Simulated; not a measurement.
## Structure search for Mn2Co3Ge

The calculation used an electronic-structure code, DFT PBE, scalar-relativistic, plane waves, PAW. Settings: cutoff 420 eV, Γ-centred meshes spaced at most about 0.3 Å⁻¹, and about 0.25 Å⁻¹ or finer for metals (2π included), Gaussian smearing. Spin is collinear.

Energies over the elements count from the elements' standard structures at the same level, with no fitted energy shifts.

These are static total energies at zero pressure. Only the structures computed here compete, so a lower one can exist. The magnetic state reached may not be the lowest.

Invented guesses and database cells were relaxed alike, and ends that match in structure, energy and magnetic state were merged. ΔE counts from the first row. Coordination counts Co or Mn atoms around Ge (for each partner element, those within 1.25 times its shortest distance or 1.15 times the sum of covalent radii, where it is the nearest in units of that sum or under 1.3). The ends were matched against large subsets of the Crystallography Open Database and the Materials Project, so a missing match doesn't prove that a structure is unreported.

```csv
#,reached from,type and space group,atoms,Å³/atom,coordination,ΔE (meV/atom),gap on mesh (eV),moments,in databases
1,a Materials Project cell,P6_3/mmc (No. 194),12,12.6,Ge 12,0,0.00,"parallel, 3.5 μB",Materials Project
2,random cell,Amm2 (No. 38),6,11.3,Ge 12,29,0.00,"parallel, 1.5 μB",no match
3,random cell,R-3m (No. 166),6,14.2,Ge 8,395,0.00,"parallel, 2.8 μB, with smaller opposite ones on Ge",no match
4,random cell,Cmmm (No. 65),6,14.6,Ge 6,618,0.00,"parallel, 0.6 μB",no match
```

The lowest: Space group P6_3/mmc (No. 194), hexagonal, a = 4.787 Å, c = 7.629 Å. Mn is surrounded by 9 Co at 2.75–2.78 Å, 3 Ge at 2.81 Å and 4 Mn at 2.81–2.94 Å; Ge is surrounded by 6 Co at 2.39 Å and 6 Mn at 2.81 Å; around Co lie 2 Co at 2.30 Å, 2 Ge at 2.39 Å, 2 Co at 2.49 Å and 6 Mn at 2.75–2.78 Å. Its energy over the elements is −0.01 eV/atom. The formation energy is too near zero to say whether this cell lies below the elements. Materials Project cells can be hypothetical, and an observed structure of this formula, if there is one, may be missing.

```cif
data_structure
_symmetry_space_group_name_H-M 'P6_3/mmc'
_symmetry_Int_Tables_number 194
_cell_length_a 4.7868
_cell_length_b 4.7868
_cell_length_c 7.6291
_cell_angle_alpha 90.000
_cell_angle_beta 90.000
_cell_angle_gamma 120.000
_cell_volume 151.39
loop_
_atom_site_label
_atom_site_type_symbol
_atom_site_symmetry_multiplicity
_atom_site_Wyckoff_symbol
_atom_site_fract_x
_atom_site_fract_y
_atom_site_fract_z
_atom_site_occupancy
Mn1 Mn 4 f 0.66667 0.33333 0.56558 1
Ge1 Ge 2 a 0.00000 0.00000 0.50000 1
Co1 Co 6 h 0.65345 0.82672 0.75000 1
```

The second: Space group Amm2 (No. 38), orthorhombic, a = 4.134 Å, b = 7.578 Å, c = 4.333 Å. Mn has 3 Mn at 2.47–2.61 Å, 7 Co at 2.48–2.53 Å and 2 Ge at 2.58 Å; Ge has 8 Co at 2.47–2.53 Å and 4 Mn at 2.58 Å; Co on a site of symmetry m is surrounded by 4 Mn at 2.48–2.53 Å, 3 Ge at 2.50–2.53 Å and 5 Co at 2.51–2.55 Å; Co on a site of symmetry mm2 has 2 Ge at 2.47 Å, 6 Mn at 2.48–2.53 Å and 4 Co at 2.55 Å. Counting Co or Mn atoms around Ge, the first and the second both have Ge 12. Cells relaxed within their symmetry can be saddle points.

```
Mn Ge Co
1.0
     4.13419    0.00000    0.00000
     0.00000    3.78901    2.16647
     0.00000   -3.78901    2.16647
Mn Ge Co
2 1 3
Direct
  0.00000 0.44467 0.09993
  0.00000 0.09993 0.44467
  0.50000 0.45859 0.45859
  0.50000 0.12311 0.79019
  0.50000 0.79019 0.12311
  0.00000 0.77196 0.77196
```

Some structure types and database cells were kept out of the candidates from the start, so a known form may be missing.
